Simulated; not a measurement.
Crystal: Ga2O3.

```
Ga O
1.0
     2.58793    1.46547    4.36517
    -2.35919    1.54186    4.21337
     0.18053   -3.38036    4.40910
Ga O
4 6
Direct
  0.32497 0.37031 0.35198
  0.14725 0.14440 0.13974
  0.64084 0.65814 0.63337
  0.84656 0.85934 0.85638
  0.55723 0.95958 0.24782
  0.24925 0.55421 0.94763
  0.95847 0.24755 0.54997
  0.44957 0.04090 0.75391
  0.74629 0.43623 0.08054
  0.07956 0.72935 0.43867
```

Program: an electronic-structure code. Alike in all runs: potentials or basis built-in PAW; cell as given; k mesh 7 × 7 × 6; smearing fermi-dirac 0.05 eV.

Question: Order these runs on this cell by their pressure, lowest first.
A. level PBE; spin off; cutoff (eV) 300
B. level LDA; spin SOC, no magnetisation; cutoff (eV) 420; points for each segment of the path 10
C. level PBEsol; spin SOC, no magnetisation; cutoff (eV) 420; points for each segment of the path 10

Answer: B (-13.5 GPa), C (-7.4 GPa), A (-1.5 GPa).

Caveats: the PAW data sets come from PBE, with cores solved anew for the run's functional, which leaves a small shift of forces and pressure (some runs); the pressure holds a Pulay correction of +31.1 GPa for the finite cutoff (some runs); the cutoff lies under the one recommended for these potentials (some runs).

Wall times with 10 atoms in the input: PBE single point, 12 s; PBEsol band structure with spin-orbit coupling, 2.5 min; LDA band structure with spin-orbit coupling, 2.8 min. They ran on 4 threads of Intel Xeon Platinum 8375C (Ice Lake). This isn't a like-for-like benchmark. The hosts were shared, and the program was a development build.
